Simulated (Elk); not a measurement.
# Ge (Fd-3m) in Elk: equation of state

How stiff is Ge in PBEsol, and what volume does it want? The cell is scaled to several volumes.

Everything below comes from runs of Elk 11.2.3 (patched build). Logs are shortened: lines on timing, memory, paths and dates and some standing lists are left out, and cuts for length are marked.

**Measured values to compare with.**

“Sub-monolayer structures of Ag overlayers on Ge(111): experimental observations and first-principles study”, 2019, arxiv:1908.00180 quotes, for a bulk crystal of Ge: bulk modulus 75.8 GPa.

The runs below are set against these values where they give the same quantity.

## (1) Starting point

Symmetry: Fd-3m, No. 227, cubic system. Conventional cell: a = 5.658 Å, b = 5.658 Å, c = 5.658 Å, α = 90.00°, β = 90.00°, γ = 90.00°. Ge (site symmetry -43m) is surrounded by 4 Ge at 2.45 Å.

## (2) Equation of state, PBEsol, 21.28 Å³/atom (volume scaled by 0.94)

elk.in reads:

```
tasks
  0

xctype
  22

rgkmax
  10.0

gmaxvr
  20.0

lmaxapw
  10

lmaxo
  8

nrmtscf
  1.5

nxlo
  2

lorbcnd
  .true.

nempty
  8

epspot
  1e-06

epsengy
  1e-05

maxscl
  120

stype
  3

swidth
  0.001837466

tforce
  .true.

sppath
  './'

avec
  0.00000000000 5.23673522159 5.23673522159
  5.23673522159 0.00000000000 5.23673522159
  5.23673522159 5.23673522159 0.00000000000

atoms
  1
  'Ge.in'
  2
  0.7500000000 0.7500000000 0.7500000000   0.000 0.000 0.000
  0.5000000000 0.5000000000 0.5000000000   0.000 0.000 0.000

ngridk
  8 8 8
```

Ge.in reads:

```
 'Ge'                                       : spsymb
 'germanium'                                : spname
  -32.0000                                  : spzn
   132414.6196                              : spmass
  0.353553E-06    2.1600    46.1060    500    : rminsp, rmt, rmaxsp, nrmt
  12                                        : nstsp
   1   0   1   2.00000  T                   : nsp, lsp, ksp, occsp, spcore
   2   0   1   2.00000  T
   2   1   1   2.00000  T
   2   1   2   4.00000  T
   3   0   1   2.00000  T
   3   1   1   2.00000  T
   3   1   2   4.00000  T
   3   2   2   4.00000  F
   3   2   3   6.00000  F
   4   0   1   2.00000  F
   4   1   1   1.00000  F
   4   1   2   1.00000  F
   1                                        : apword
    0.1500   0  F                           : apwe0, apwdm, apwve
   0                                        : nlx
   5                                        : nlorb
   0   2                                    : lorbl, lorbord
    0.1500   0  F                           : lorbe0, lorbdm, lorbve
    0.1500   1  F
   1   2                                    : lorbl, lorbord
    0.1500   0  F                           : lorbe0, lorbdm, lorbve
    0.1500   1  F
   2   2                                    : lorbl, lorbord
    0.1500   0  F                           : lorbe0, lorbdm, lorbve
    0.1500   1  F
   2   2                                    : lorbl, lorbord
    0.1500   0  F                           : lorbe0, lorbdm, lorbve
   -1.0759   0  T
   0   2                                    : lorbl, lorbord
    0.1500   0  F                           : lorbe0, lorbdm, lorbve
   -0.4380   0  T
```

Potentials or basis: APW+lo converged.

Started as:

```
$ OMP_NUM_THREADS=2 elk
```

INFO.OUT:

```text
┌─────────────────────────┐
│ Elk code version 11.2.3 │
└─────────────────────────┘

All units are atomic (Hartree, Bohr, etc.)

┌─────────────────────────────────────────────────┐
│ Ground-state run starting from atomic densities │
└─────────────────────────────────────────────────┘

Lattice vectors :
   0.000000000       5.236735222       5.236735222
   5.236735222       0.000000000       5.236735222
   5.236735222       5.236735222       0.000000000

Reciprocal lattice vectors :
 -0.5999143590      0.5999143590      0.5999143590
  0.5999143590     -0.5999143590      0.5999143590
  0.5999143590      0.5999143590     -0.5999143590

Unit cell volume      :    287.2181252
Brillouin zone volume :   0.8636300836

Muffin-tin inner radius fraction :   0.1000000000E-01

Nuclei treated as point charges

Species : 1 (Ge)
 parameters loaded from : Ge.in
 name : germanium
 nuclear charge    :   -32.00000000
 electronic charge :    32.00000000
 atomic mass :    132414.6196
 muffin-tin radius :    2.160000000
 number of radial points in muffin-tin :    749
 inner part over the whole radius :   0.9973885228E-02
 number on inner part of muffin-tin    :    534
 approximate nuclear radius :   0.7637961215E-04
 number of mesh points to nuclear radius :    271
 atomic positions (lattice), magnetic fields (Cartesian) :
  1 :   0.12500000  0.12500000  0.12500000    0.00000000  0.00000000  0.00000000
  2 :  -0.12500000 -0.12500000 -0.12500000    0.00000000  0.00000000  0.00000000

Total number of atoms per unit cell :    2
Total muffin-tin volume :    84.42670858
 ratio of muffin-tin to unit cell volume :   0.2939463118

Spin treatment :
 spin-unpolarised

Number of Bravais lattice symmetries :   48
Number of crystal symmetries         :   48
Crystal has inversion symmetry
Real symmetric eigensolver will be used

k-point grid :      8     8     8
k-point offset :    0.000000000       0.000000000       0.000000000
k-point set is reduced with full crystal symmetry group
Total number of k-points :       29

Muffin-tin radius times maximum |G+k| :    10.00000000
 using average radius
Maximum |G+k| for APW functions       :    4.629629630
Maximum (1/2)|G+k|²                   :    10.71673525
Maximum |G| for potential and density :    20.00000000
Constant for pseudocharge density :   11
 order of it for each species :   18
 order of it for pair densities of each species (exact exchange by exxq0 0: 20) :   18
Radial integration step length :    1

G-vector grid sizes :     48    48    48
Number of G-vectors :    38781
[... 76 lines left out ...]
   atom 2                    :    30.07137189     (  0.1361342636E-02)
 total in muffin-tins        :    60.14274377
 total calculated charge     :    63.99733504
 total charge                :    64.00000000
 error                       :   0.2664958923E-02

┌─────────────────┐
│ Loop number : 2 │
└─────────────────┘

Energies :
 Fermi                       :     0.14219763427988
 sum of occupied eigenvalues :     -2418.8954423637
 electron kinetic            :      4281.8028370537
 core electron kinetic       :      3968.3513841067
 Coulomb                     :     -8321.3459205425
 Coulomb potential           :     -6492.0561681618
 nuclear-nuclear             :     -526.67176817154
 electron-nuclear            :     -9108.0261470153
 Madelung                    :     -5075.3178364616
 xc potential                :     -208.64211125555
 exchange                    :     -152.83655391700
 correlation                 :     -3.5699249684507
 electron entropic           :    -0.11533587621775E-05
 total energy                :     -4195.9495635276
[... 9 lines left out ...]
Charges :
 core                        :    36.00000000
 valence                     :    28.00000000
 interstitial                :    3.857652213
 muffin-tins (core leakage)
  species : 1 (Ge)
   atom 1                    :    30.07117389     (  0.1360792803E-02)
   atom 2                    :    30.07117389     (  0.1360792803E-02)
 total in muffin-tins        :    60.14234779
 total calculated charge     :    63.99733593
 total charge                :    64.00000000
 error                       :   0.2664073242E-02

RMS change in Kohn-Sham potential (target) :   0.1067401629     (  0.1000000000E-05)
Absolute change in total energy (target)   :   0.4160137104     (  0.1000000000E-04)

[... 12 loops left out; their totals and residuals stand in TOTENERGY.OUT and RMSDVS.OUT ...]

┌──────────────────┐
│ Loop number : 15 │
└──────────────────┘

Energies :
 Fermi                       :     0.23615246971892
 sum of occupied eigenvalues :     -2413.6742660186
 electron kinetic            :      4283.4876137457
 core electron kinetic       :      3968.7036540403
 Coulomb                     :     -8322.1705674317
 Coulomb potential           :     -6491.9279190728
 nuclear-nuclear             :     -526.67176817154
 electron-nuclear            :     -9109.6686573798
 Madelung                    :     -5076.2066078953
 xc potential                :     -205.23396069161
 exchange                    :     -152.88957870871
 correlation                 :     -3.5714462550605
 electron entropic           :    -0.10902177163735E-04
 total energy                :     -4195.1439895519
[... 9 lines left out ...]
Charges :
 core                        :    36.00000000
 valence                     :    28.00000000
 interstitial                :    3.900084436
 muffin-tins (core leakage)
  species : 1 (Ge)
   atom 1                    :    30.04995778     (  0.1322538919E-02)
   atom 2                    :    30.04995778     (  0.1322538919E-02)
 total in muffin-tins        :    60.09991556
 total calculated charge     :    63.99739306
 total charge                :    64.00000000
 error                       :   0.2606943489E-02

RMS change in Kohn-Sham potential (target) :   0.4921174797E-08 (  0.1000000000E-05)
Absolute change in total energy (target)   :   0.6436624972E-05 (  0.1000000000E-04)

Convergence targets achieved

┌──────────────────┐
│ Loop number : 16 │
└──────────────────┘

Energies :
 Fermi                       :     0.23615247177356
 sum of occupied eigenvalues :     -2413.6742661517
 electron kinetic            :      4283.4876135336
 core electron kinetic       :      3968.7036539191
 Coulomb                     :     -8322.1705673568
 Coulomb potential           :     -6491.9279190745
 nuclear-nuclear             :     -526.67176817154
 electron-nuclear            :     -9109.6686572227
 Madelung                    :     -5076.2066078195
 xc potential                :     -205.23396061086
 exchange                    :     -152.88957870692
 correlation                 :     -3.5714462554401
 electron entropic           :    -0.10902186583623E-04
 total energy                :     -4195.1439896877
[... 9 lines left out ...]
Charges :
 core                        :    36.00000000
 valence                     :    28.00000000
 interstitial                :    3.900084447
 muffin-tins (core leakage)
  species : 1 (Ge)
   atom 1                    :    30.04995778     (  0.1322538911E-02)
   atom 2                    :    30.04995778     (  0.1322538911E-02)
 total in muffin-tins        :    60.09991555
 total calculated charge     :    63.99739306
 total charge                :    64.00000000
 error                       :   0.2606943477E-02

┌──────────────────────────────┐
│ Self-consistent loop stopped │
└──────────────────────────────┘

Warning : core states of species 1 leak from the muffin-tin :   0.1322538911E-02

Wrote STATE.OUT

Warning : forces can be off the total's slope at a low rgkmax or by a GGA

Forces :
 species :    1 (Ge)
  atom :    1
   Hellmann-Feynman          :     0.00000000    0.00000000   -0.00000000
   IBS                       :    -0.00000000   -0.00000000    0.00000000
   total force               :     0.00000000    0.00000000    0.00000000
   total magnitude           :     0.00000000
  atom :    2
   Hellmann-Feynman          :    -0.00000000    0.00000000   -0.00000000
   IBS                       :     0.00000000   -0.00000000    0.00000000
   total force               :    -0.00000000   -0.00000000   -0.00000000
   total magnitude           :     0.00000000
```

EQATOMS.OUT:

```text
Species :    1 (Ge)
 atom    1 is equivalent to atom(s)
   1   2
 atom    2 is equivalent to atom(s)
   1   2
```

Run time: 46 s. Hardware: 2 threads of Arm Neoverse V2, shared host; peak memory 0.2 GiB.

What came out:

* Free energy: -114155.6835 eV
* Band gap on the k mesh: 0.32 eV, indirect (least direct gap 0.56 eV)

Caveat: some core charge leaks from the spheres.

## (3) Equation of state, PBEsol, 21.73 Å³/atom (volume scaled by 0.96)

Edit elk.in of step 2 so:

```diff
@@ -52,5 +52,5 @@
 avec
-  0.00000000000 5.23673522159 5.23673522159
-  5.23673522159 0.00000000000 5.23673522159
-  5.23673522159 5.23673522159 0.00000000000
+  0.00000000000 5.27361485378 5.27361485378
+  5.27361485378 0.00000000000 5.27361485378
+  5.27361485378 5.27361485378 0.00000000000
```

Ge.in is that of step 2.

Potentials or basis: APW+lo converged.

Started as:

```
$ OMP_NUM_THREADS=2 elk
```

INFO.OUT:

```text
┌─────────────────────────┐
│ Elk code version 11.2.3 │
└─────────────────────────┘

All units are atomic (Hartree, Bohr, etc.)

┌─────────────────────────────────────────────────┐
│ Ground-state run starting from atomic densities │
└─────────────────────────────────────────────────┘

Lattice vectors :
   0.000000000       5.273614854       5.273614854
   5.273614854       0.000000000       5.273614854
   5.273614854       5.273614854       0.000000000

Reciprocal lattice vectors :
 -0.5957190164      0.5957190164      0.5957190164
  0.5957190164     -0.5957190164      0.5957190164
  0.5957190164      0.5957190164     -0.5957190164

Unit cell volume      :    293.3291491
Brillouin zone volume :   0.8456377901

Muffin-tin inner radius fraction :   0.1000000000E-01

Nuclei treated as point charges

Species : 1 (Ge)
 parameters loaded from : Ge.in
 name : germanium
 nuclear charge    :   -32.00000000
 electronic charge :    32.00000000
 atomic mass :    132414.6196
 muffin-tin radius :    2.160000000
 number of radial points in muffin-tin :    749
 inner part over the whole radius :   0.9973885228E-02
 number on inner part of muffin-tin    :    534
 approximate nuclear radius :   0.7637961215E-04
 number of mesh points to nuclear radius :    271
 atomic positions (lattice), magnetic fields (Cartesian) :
  1 :   0.12500000  0.12500000  0.12500000    0.00000000  0.00000000  0.00000000
  2 :  -0.12500000 -0.12500000 -0.12500000    0.00000000  0.00000000  0.00000000

[... 188 lines left out ...]
 interstitial                :    3.939486731
 muffin-tins (core leakage)
  species : 1 (Ge)
   atom 1                    :    30.03025663     (  0.1319700592E-02)
   atom 2                    :    30.03025663     (  0.1319700592E-02)
 total in muffin-tins        :    60.06051327
 total calculated charge     :    63.99739712
 total charge                :    64.00000000
 error                       :   0.2602880355E-02

RMS change in Kohn-Sham potential (target) :   0.4801255309E-08 (  0.1000000000E-05)
Absolute change in total energy (target)   :   0.6169717381E-05 (  0.1000000000E-04)

Convergence targets achieved

┌──────────────────┐
│ Loop number : 16 │
└──────────────────┘

Energies :
 Fermi                       :     0.22645617615370
 sum of occupied eigenvalues :     -2414.1498855908
 electron kinetic            :      4283.4369833552
 core electron kinetic       :      3968.7139872883
 Coulomb                     :     -8322.1340326343
 Coulomb potential           :     -6492.3705194011
 nuclear-nuclear             :     -522.98862830757
 electron-nuclear            :     -9116.2999872814
 Madelung                    :     -5075.9487729338
 xc potential                :     -205.21634954492
 exchange                    :     -152.87851941222
 correlation                 :     -3.5693786043606
 electron entropic           :    -0.16158481401336E-04
 total energy                :     -4195.1449634542
[... 9 lines left out ...]
Charges :
 core                        :    36.00000000
 valence                     :    28.00000000
 interstitial                :    3.939486741
 muffin-tins (core leakage)
  species : 1 (Ge)
   atom 1                    :    30.03025663     (  0.1319700583E-02)
   atom 2                    :    30.03025663     (  0.1319700583E-02)
 total in muffin-tins        :    60.06051326
 total calculated charge     :    63.99739712
 total charge                :    64.00000000
 error                       :   0.2602880343E-02

┌──────────────────────────────┐
│ Self-consistent loop stopped │
└──────────────────────────────┘

Warning : core states of species 1 leak from the muffin-tin :   0.1319700583E-02

Wrote STATE.OUT

Warning : forces can be off the total's slope at a low rgkmax or by a GGA

Forces :
 species :    1 (Ge)
  atom :    1
   Hellmann-Feynman          :     0.00000000   -0.00000000    0.00000000
   IBS                       :    -0.00000000    0.00000000   -0.00000000
   total force               :    -0.00000000   -0.00000000   -0.00000000
   total magnitude           :     0.00000000
  atom :    2
   Hellmann-Feynman          :    -0.00000000    0.00000000    0.00000000
   IBS                       :     0.00000000   -0.00000000    0.00000000
   total force               :     0.00000000    0.00000000    0.00000000
   total magnitude           :     0.00000000
```

EQATOMS.OUT:

```text
Species :    1 (Ge)
 atom    1 is equivalent to atom(s)
   1   2
 atom    2 is equivalent to atom(s)
   1   2
```

Wall time 47 s (2 threads of Arm Neoverse V2, shared host); peak memory 0.2 GiB.

What came out:

* Free energy: -114155.7100 eV
* Band gap on the k mesh: 0.25 eV, indirect (least direct gap 0.37 eV)

Caveat: some core charge leaks from the spheres.

## (4) Equation of state, PBEsol, 22.19 Å³/atom (volume scaled by 0.98)

Edit elk.in of step 3 so:

```diff
@@ -52,5 +52,5 @@
 avec
-  0.00000000000 5.27361485378 5.27361485378
-  5.27361485378 0.00000000000 5.27361485378
-  5.27361485378 5.27361485378 0.00000000000
+  0.00000000000 5.30998576073 5.30998576073
+  5.30998576073 0.00000000000 5.30998576073
+  5.30998576073 5.30998576073 0.00000000000
```

Ge.in is that of step 3.

Started as:

```
$ OMP_NUM_THREADS=2 elk
```

Run time: 48 s. Hardware: 2 threads of Arm Neoverse V2, shared host; peak memory 0.21 GiB.

The run converged. Its results:

- Free energy: -114155.7264 eV
- Band gap on the k mesh: 0.17 eV, direct

Caveat: some core charge leaks from the spheres.

## (5) Equation of state, PBEsol, 23.09 Å³/atom (volume scaled by 1.02)

Edit elk.in of step 4 so:

```diff
@@ -52,5 +52,5 @@
 avec
-  0.00000000000 5.30998576073 5.30998576073
-  5.30998576073 0.00000000000 5.30998576073
-  5.30998576073 5.30998576073 0.00000000000
+  0.00000000000 5.38126924332 5.38126924332
+  5.38126924332 0.00000000000 5.38126924332
+  5.38126924332 5.38126924332 0.00000000000
```

Ge.in is that of step 4.

Started as:

```
$ OMP_NUM_THREADS=2 elk
```

Run time: 52 s. Hardware: 2 threads of Arm Neoverse V2, shared host; peak memory 0.21 GiB.

Results (log left out):

```
Free energy                          : -114155.7341 eV
Band gap on the k mesh               : none (metal or under the smearing width)
Density of states at the Fermi level : 0.12 states/eV per cell
```

Caveat: some core charge leaks from the spheres.

## (6) Equation of state, PBEsol, 23.54 Å³/atom (volume scaled by 1.04)

Edit elk.in of step 5 so:

```diff
@@ -52,5 +52,5 @@
 avec
-  0.00000000000 5.38126924332 5.38126924332
-  5.38126924332 0.00000000000 5.38126924332
-  5.38126924332 5.38126924332 0.00000000000
+  0.00000000000 5.41621352932 5.41621352932
+  5.41621352932 0.00000000000 5.41621352932
+  5.41621352932 5.41621352932 0.00000000000
```

Ge.in is that of step 5.

Potentials or basis: APW+lo converged.

Started as:

```
$ OMP_NUM_THREADS=2 elk
```

It took 53 s on 2 threads of Arm Neoverse V2, shared host; peak memory 0.22 GiB.

Results (log left out):

| Quantity | Value |
| --- | --- |
| Free energy | -114155.7270 eV |
| Band gap on the k mesh | none (metal or under the smearing width) |
| Density of states at the Fermi level | 0.13 states/eV per cell |

Caveat: some core charge leaks from the spheres.

## (7) Equation of state, PBEsol, 24.00 Å³/atom (volume scaled by 1.06)

Edit elk.in of step 6 so:

```diff
@@ -52,5 +52,5 @@
 avec
-  0.00000000000 5.41621352932 5.41621352932
-  5.41621352932 0.00000000000 5.41621352932
-  5.41621352932 5.41621352932 0.00000000000
+  0.00000000000 5.45071263477 5.45071263477
+  5.45071263477 0.00000000000 5.45071263477
+  5.45071263477 5.45071263477 0.00000000000
```

Ge.in is that of step 6.

Started as:

```
$ OMP_NUM_THREADS=2 elk
```

Run time: 56 s. Hardware: 2 threads of Arm Neoverse V2, shared host; peak memory 0.21 GiB.

Results (log left out):

* Free energy: -114155.7136 eV
* Band gap on the k mesh: none (metal or under the smearing width)
* Density of states at the Fermi level: 0.14 states/eV per cell

Caveat: some core charge leaks from the spheres.

## (8) Equation of state, PBEsol

No new run: the results of the series are fitted here.

What came out:

```yaml
Equilibrium_volume: 22.86 Å³/atom
Bulk_modulus: 66 GPa
Pressure_derivative_of_the_bulk_modulus: "4.7 (rough: it moves with the points fitted)"
```

Energy against volume, from the lowest point:
| volume (Å³/atom) | energy (meV/atom) |
| --- | --- |
| 21.281 | 25.31 |
| 21.733 | 12.06 |
| 22.186 | 3.85 |
| 22.639 | 0.01 |
| 23.092 | 0.00 |
| 23.545 | 3.54 |
| 23.997 | 10.26 |

## (9) How close it comes

Step 8. Measured bulk modulus of Ge: 75.8 GPa (quoted in “Sub-monolayer structures of Ag overlayers on Ge(111): experimental observations and first-principles study”, 2019, arxiv:1908.00180). This calculation gives 66 GPa (-12.6 %). The fit is for a static lattice scaled at fixed shape and fixed fractional positions. The cell as given is a measured one (22.64 Å³/atom); PBEsol puts the equilibrium volume +1.0 % from it, thermal expansion not counted.
